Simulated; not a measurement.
# MgTe (P6_3mc): reference runs

Reference runs on MgTe: the cell as given.

Everything below comes from runs of the program. Logs are shortened: lines on timing, memory, paths and dates and some standing lists are left out, and cuts for length are marked.

## 1. Starting point

The structure is hexagonal, space group P6_3mc (No. 186). The conventional cell has a = 4.520 Å, b = 4.520 Å, c = 7.330 Å, α = 90.00°, β = 90.00°, γ = 120.00°. Around Te (site symmetry 3m) lie 4 Mg at 2.74 to 2.82 Å. Mg (site symmetry 3m) is surrounded by 4 Te at 2.74 to 2.82 Å.

## 2. Single point, PBE

The input, input.yaml:

```yaml
crystal:
  lattice:
    - [4.52, 0.0, 0.0]
    - [-2.26, 3.9144348251, 0.0]
    - [0.0, 0.0, 7.33]
  atoms:
    - { symbol: Te, position: [0.6666666667, 0.3333333333, 0.885] }
    - { symbol: Te, position: [0.3333333333, 0.6666666667, 0.385] }
    - { symbol: Mg, position: [0.6666666667, 0.3333333333, 0.5] }
    - { symbol: Mg, position: [0.3333333333, 0.6666666667, 0.0] }
kpoints:
  mp_grid: { grid: [7, 7, 4] }
scf:
  occupations: { method: fermi_dirac, width: 0.05 }
hamiltonian:
  xc: pbe
  pseudopotentials: { kind: all_electron, lapw: { basis_error: 0.001 } }
output:
  forces: true
  stress: true
  eigenvalues: true
  populations: true
```

Potentials or basis: all-electron LAPW, scalar-relativistic.

Launch:

```bash
dft run input.yaml --threads 2 --pin off --max-ram 6144MiB --backend cpu --events-out ev --progress --plain --runs-dir out
```

Output:

```text
Warning: RAYON_NUM_THREADS=2 ignored (pool sized by the plan → 2); use --threads N
Te: projections on atomic orbitals take those of the free atom 1s2 2s2 2p6 3s2 3p6 3d10 4s2 4p6 4d10 5s2 5p4, of charge +0.00 (hamiltonian.pseudopotentials.projection_atoms)
Mg: projections on atomic orbitals take those of the free atom 1s2 2s2 2p6 3s2, of charge +0.00 (hamiltonian.pseudopotentials.projection_atoms)
LAPW: plane waves up to 7.428 Å⁻¹, error target 1.0e-3 eV per atom; small_component_spin mean_spin; Mg in spheres of 1.252 Å, 10 of its electrons in bands, Dirac shells []; Te in spheres of 1.490 Å, 24 of its electrons in bands, Dirac shells [] (how accurate: hamiltonian.pseudopotentials.lapw.basis_error, Limitations)
Engine: dft, x86_64-unknown-linux-gnu
Pseudopotentials: kind: all_electron
Pseudopotential: Te, LAPW, valence charge 24, lapw/all_electron/scalar/gaussian/Te, Koelling and Harmon's equation, gaussian nucleus
Pseudopotential: Mg, LAPW, valence charge 10, lapw/all_electron/scalar/gaussian/Mg, Koelling and Harmon's equation, gaussian nucleus
Functional definition: PBE
  parameter kappa = 0.804
  parameter beta = 0.06672455060314922
  exchange = pbe_x(kappa = kappa, mu = beta*pi^2/3)
  correlation = pbe_c(beta = beta)
Crystal: 4 atoms, lattice volume = 129.691 Å³
Basis set: ecut = 210.2129639875733 eV, 917 PW (Γ), exchange–correlation at level 2
Bands: 41, of which v1, the nominal top of the filled ones, is band 34 counted from 1 (33 counted from 0)
Symmetry: 12 space group operations
Space group: P63mc (ITA 186), of the structure as read, at distance tolerance 5.1e-5 Å
k-points: 24 of 196 (time reversal used)
Non-local potential: Te, projectors of the file, none
Non-local potential: Mg, projectors of the file, none
Initial density: superposition of atomic densities (chi_scale 0.1, normalization cell, long waves kept (reshape's long-wave potential 0.00 eV rms))
Initial wavefunctions: plane waves of lowest kinetic energy (no species holds an atomic orbital)
Functional: x = pbe(κ = 0.804, μ = 0.2195149727645171), c = pbe(β = 0.06672455060314922)
iter 1 solved again at ethr=1.97e-3 eV; its pass at ethr=1.00e-1 eV (dr2=1.34e0 eV) is discarded
SCF iter   1: F=—  HF=-380675.304380 eV  |F-HF|=—  |Δ(HF+E_count)|=         —  Δρ=2.22e-2  dr2=1.34e0  ethr=1.97e-3  ⟨swp⟩=2.0  Hψ=6475  notcnv=0
preconditioner: auto → Resta (q_TF=auto, 2.450 Å⁻¹)  ε∞=3.0  [insulator: Δε(μ)=2.820 eV  Ē_g=9.305 eV  σ=0.050 eV  W_gap=1.00  n_scr=34 (ndim 8)  ℏωp=13.0 eV  f_vac=0.094  D(μ)=0.00/eV (n_scr^D=0)  ε∞_Penn≈3.0]
SCF iter   2: F=—  HF=-380674.998744 eV  |F-HF|=—  |Δ(HF+E_count)|=   3.06e-1  Δρ=1.23e-2  dr2=3.96e-1  ethr=1.97e-3  ⟨swp⟩=2.0  Hψ=3000  notcnv=0
iter 3 solved again at ethr=4.89e-5 eV; its pass at ethr=5.82e-4 eV (dr2=3.33e-2 eV) is discarded
SCF iter   3: F=—  HF=-380674.952529 eV  |F-HF|=—  |Δ(HF+E_count)|=   4.62e-2  Δρ=3.48e-3  dr2=3.33e-2  ethr=4.89e-5  ⟨swp⟩=2.0  Hψ=5015  notcnv=0
SCF iter   4: F=—  HF=-380674.961659 eV  |F-HF|=—  |Δ(HF+E_count)|=         —  Δρ=6.72e-4  dr2=7.07e-4  ethr=4.89e-5  ⟨swp⟩=2.0  Hψ=2984  notcnv=0
the basis was enlarged: its passes take 266.4 KiB over the memory plan, 2 of 2 planned eigensolver slots
SCF iter   5: F=—  HF=-380674.960352 eV  |F-HF|=—  |Δ(HF+E_count)|=   1.31e-3  Δρ=2.70e-4  dr2=1.82e-4  ethr=1.04e-6  ⟨swp⟩=3.0  Hψ=2976  notcnv=0
SCF iter   6: F=—  HF=-380674.960711 eV  |F-HF|=—  |Δ(HF+E_count)|=   3.59e-4  Δρ=9.87e-5  dr2=2.62e-5  ethr=2.68e-7  ⟨swp⟩=3.0  Hψ=3006  notcnv=0
SCF iter   7: F=—  HF=-380674.960781 eV  |F-HF|=—  |Δ(HF+E_count)|=   6.99e-5  Δρ=2.80e-5  dr2=2.08e-6  ethr=3.86e-8  ⟨swp⟩=3.0  Hψ=3024  notcnv=0
SCF iter   8: F=—  HF=-380674.960787 eV  |F-HF|=—  |Δ(HF+E_count)|=   6.20e-6  Δρ=7.74e-6  dr2=1.12e-7  ethr=3.06e-9  ⟨swp⟩=3.0  Hψ=3024  notcnv=0
SCF iter   9: F=-380674.960788 eV  HF=-380674.960788 eV  |F-HF|=1.79e-8  |Δ(HF+E_count)|=   3.79e-7  Δρ=2.07e-6  dr2=8.24e-9  ethr=1.64e-10  ⟨swp⟩=3.0  Hψ=3023  notcnv=0
SCF 1 converged in 9 iterations: F = -380674.960788 eV  dr2 = 8.24e-9
SCF converged after 9 iterations
Free energy (F): -380674.960788 eV
Harris-Foulkes:  -380674.960788 eV  (|F-HF|=1.79e-8)
Internal energy: -380674.960788 eV  (E = F + TS)
E sigma→0 (E₀):  -380674.960788 eV
Fermi energy:    7.074619 eV
--- Per-component energies (eV) ---
  E_band       = -3099.787196
  E_kinetic    = 401436.276140
  E_xc         = -10480.158107
  E_electrostatic = -771631.078821  (all electrons and nuclei)
  E_smearing   = -0.000000  (= −TS)
  E_closure    = 0.000000  (closes the sum)
  E_atoms      = -380662.250435  (free atoms, spherical and without spin; not in F)
  Σ components = -380674.960788   (vs F -380674.960788, Δ=0.00e0)
  Basis errors (estimates in eV, not in F): energy 4.6e-4 per atom: plane waves 4.1e-4 (2.4e-4 summed), levels above the bands 1.1e-43, relativity 2.4e-8, radial functions 4.2e-5, core shells 5.4e-10; eigenvalues (radial functions only) 1.2e-6; not estimated: angular momenta, meshes, grids; target (lapw.basis_error) 1.0e-3; muffin-tin radii Mg 1.252 Å, Te 1.490 Å
--- Forces (eV/Å), atoms counted from 1 ---
  atom   1  Te     0.00000000    -0.00000000    -0.23365263
  atom   2  Te     0.00000000    -0.00000000    -0.23365263
  atom   3  Mg     0.00000000     0.00000000     0.23361989
  atom   4  Mg     0.00000000    -0.00000000     0.23361989
  max |Σ_I F_I| component: 6.55e-5 eV/Å
--- Stress (GPa, compression-positive) ---
        2.868096       0.000000       0.000000
        0.000000       2.868096       0.000000
        0.000000       0.000000       1.493360
  P = ⅓ Tr σ = 2.4099 GPa (24.099 kbar)
--- Band table (eV; the first three rows and the last of 24) ---
  k-point 0: bands = ["-152.0479", "-152.0479", "-102.0886", "-102.0886", "-102.0886", "-102.0886", "-102.0849", "-102.0849", "-69.3612", "-69.3612", "-36.1217", "-36.1215", "-36.1162", "-36.1162", "-36.1162", "-36.1162", "-29.4369", "-29.4369", "-29.4369", "-29.4369", "-29.4310", "-29.4308", "-29.4248", "-29.4248", "-29.4243", "-29.4243", "-4.6794", "-4.0240", "2.3732", "5.1258", "5.1258", "5.6271", "5.6271", "5.7783", "8.3358", "8.6898", "10.9930", "10.9930", "11.4106", "11.9633", "11.9633"]
  k-point 1: bands = ["-152.0479", "-152.0479", "-102.0886", "-102.0886", "-102.0886", "-102.0886", "-102.0849", "-102.0849", "-69.3612", "-69.3612", "-36.1217", "-36.1216", "-36.1162", "-36.1162", "-36.1162", "-36.1162", "-29.4369", "-29.4369", "-29.4369", "-29.4369", "-29.4310", "-29.4308", "-29.4247", "-29.4247", "-29.4243", "-29.4243", "-4.5969", "-4.1367", "2.7313", "4.9501", "5.1927", "5.1927", "5.5464", "5.5464", "8.8540", "9.0347", "11.0214", "11.0214", "11.1766", "11.6733", "11.6733"]
  k-point 2: bands = ["-152.0479", "-152.0479", "-102.0886", "-102.0886", "-102.0886", "-102.0886", "-102.0849", "-102.0849", "-69.3612", "-69.3612", "-36.1216", "-36.1216", "-36.1162", "-36.1162", "-36.1162", "-36.1162", "-29.4369", "-29.4369", "-29.4369", "-29.4369", "-29.4309", "-29.4309", "-29.4245", "-29.4245", "-29.4245", "-29.4245", "-4.3815", "-4.3815", "3.6856", "3.6856", "5.3627", "5.3627", "5.3627", "5.3627", "9.2318", "9.2318", "11.2402", "11.2402", "11.2402", "11.2402", "11.8403"]
  k-point 23: bands = ["-152.0479", "-152.0479", "-102.0886", "-102.0886", "-102.0886", "-102.0886", "-102.0849", "-102.0849", "-69.3612", "-69.3612", "-36.1216", "-36.1216", "-36.1162", "-36.1162", "-36.1162", "-36.1162", "-29.4372", "-29.4372", "-29.4367", "-29.4367", "-29.4304", "-29.4304", "-29.4246", "-29.4246", "-29.4245", "-29.4245", "-3.8814", "-3.8814", "2.5976", "2.5976", "3.7608", "3.7608", "5.0528", "5.0528", "9.6257", "9.6257", "10.9791", "10.9791", "12.0758", "12.0758", "12.6658"]
--- Löwdin populations: 4 sites ---
  site symbol       q [e]
     0     Te     53.1750
     1     Te     53.1750
     2     Mg     10.6725
     3     Mg     10.6725
  spilling = 0.002383 (of n_electrons = 128.000000)
```

Wall time 43 s (2 threads of Intel Xeon at 2.50GHz (Skylake/Cascade Lake), shared host); peak memory 0.42 GiB.

What came out:

```
Free energy            : -380674.9608 eV
Pressure               : 2.4 GPa
Largest force          : 0.234 eV/Å
Band gap on the k mesh : 2.56 eV, direct
Loewdin charges        : Te -1.18; Mg +1.33 e
```

Forces in eV/Å, atoms in the order of the input:
```
Te   0.000  0.000 -0.234
Te   0.000  0.000 -0.234
Mg   0.000  0.000  0.234
Mg   0.000  0.000  0.234
```

Levels at points of the mesh, in eV from the valence-band top:
```csv
k point,band 31,band 32,band 33,band 34,band 35,band 36,band 37,band 38
"(0.00, 0.00, 0.00)",-0.65,-0.15,-0.15,0.00,2.56,2.91,5.21,5.21
"(0.00, 0.00, -0.50)",-0.42,-0.42,-0.42,-0.42,3.45,3.45,5.46,5.46
```

Caveat: the atomic charges don't sum to the cell's charge; spin-orbit coupling is left out, which moves the levels of the heavy elements.
